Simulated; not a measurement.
**HgPt: a vibration from a frozen displacement**

The calculation used an electronic-structure code, DFT PBEsol, scalar-relativistic, plane waves, PAW. Cutoff 420 eV, Γ-centred 16×16×12 k-points, Gaussian smearing of 0.15 eV. Spin–orbit coupling is left out, which matters for the heavy elements here. No spin polarisation. Energies are free energies at this smearing, counted from the undisturbed cell; pressure is positive in compression.

Reference structure (as given, not relaxed at this level; it stands at 3.0 GPa, and it needn't be the usual structure):

```
Hg Pt
1.0
     2.97100    0.00000    0.00000
     0.00000    2.97100    0.00000
     0.00000    0.00000    3.82500
Hg Pt
1 1
Cartesian
  0.0000 0.0000 0.0000
  1.4855 1.4855 1.9125
```

Every Pt atom is moved by x along the Cartesian unit vector (0.707, -0.707, 0.000); the cell and all other atoms stay fixed. The cell's volume is 33.76 Å³; the moved atoms weigh 195.084 u together and the others 200.592 u. Some rows repeat others by symmetry and weren't run.

```csv
x (Å),ΔE (meV/cell),total force on the moved atoms along the move (eV/Å),pressure (GPa)
-0.2000,89.94,0.9287,5.2451
-0.1750,68.33,0.8007,4.7243
-0.1500,49.87,0.6774,4.2747
-0.1250,34.43,0.5582,3.8958
-0.1000,21.93,0.4424,3.5870
-0.0750,12.29,0.3292,3.3475
-0.0500,5.45,0.2184,3.1767
-0.0250,1.36,0.1088,3.0744
0.0000,0.00,0.0000,3.0404
0.0250,1.36,-0.1088,3.0744
0.0500,5.45,-0.2184,3.1767
0.0750,12.29,-0.3292,3.3475
0.1000,21.93,-0.4424,3.5870
0.1250,34.43,-0.5582,3.8958
0.1500,49.87,-0.6774,4.2747
0.1750,68.33,-0.8007,4.7243
0.2000,89.94,-0.9287,5.2451
```

Problem. What frequency belongs to this motion?

Solution. The force constant is k = −dF/dx = 4.350 eV/Å², from the parabola through x = -0.0250, 0 and 0.0250. In every cell the moved atoms swing against the rest, so the mass is μ = m₁m₂/(m₁ + m₂) = 98.900 u, and ν̃ = 521.5 cm⁻¹ × √(|k|/μ) = 109 cm⁻¹, at this cell's pressure of 3.0 GPa. To first order in x, and within 1 %, the force on every atom lies along the move and, within each of the two groups, in proportion to the atom's mass, so this is itself a mode at the zone centre of this cell.

Problem. How far does the harmonic law reach?

Solution. At x = -0.200 Å, kx²/2 = 87.00 meV against the computed 89.94 meV (+3.4 %): the well is still close to harmonic there.

Problem. The pressure changes with x². What does that say about the frequency under compression?

Solution. With E = k(V)x²/2, k ∝ V^(−2γ) and x scaling with the cell as V^(1/3), P − P0 = −∂E/∂V = (2γ − 2/3) ΔE/V. At x = 0.0500 Å, V(P − P0) = 33.76 × 0.13636 / 160.2 eV = 28.74 meV and ΔE = 5.45 meV, so γ = 1/3 + V(P − P0)/(2ΔE) = 2.97. This is the Grüneisen parameter of the motion under uniform scaling of the cell: shrinking the cell evenly by 1 % in volume raises the frequency by about 2.97 %.

In a metal these slopes depend on the k mesh and the smearing.

Cost: 9 of the runs behind this (PBEsol single point; inputs of 2 atoms) took 23 to 71 s of wall time each (median 50 s), on one thread of Arm Neoverse N1. Launch command: `dft run input.yaml --threads 1 --pin off --max-ram 2560MiB --backend cpu --events-out ev --progress --plain --runs-dir out`. The hosts were shared, so the times are rough. The program was a development build.
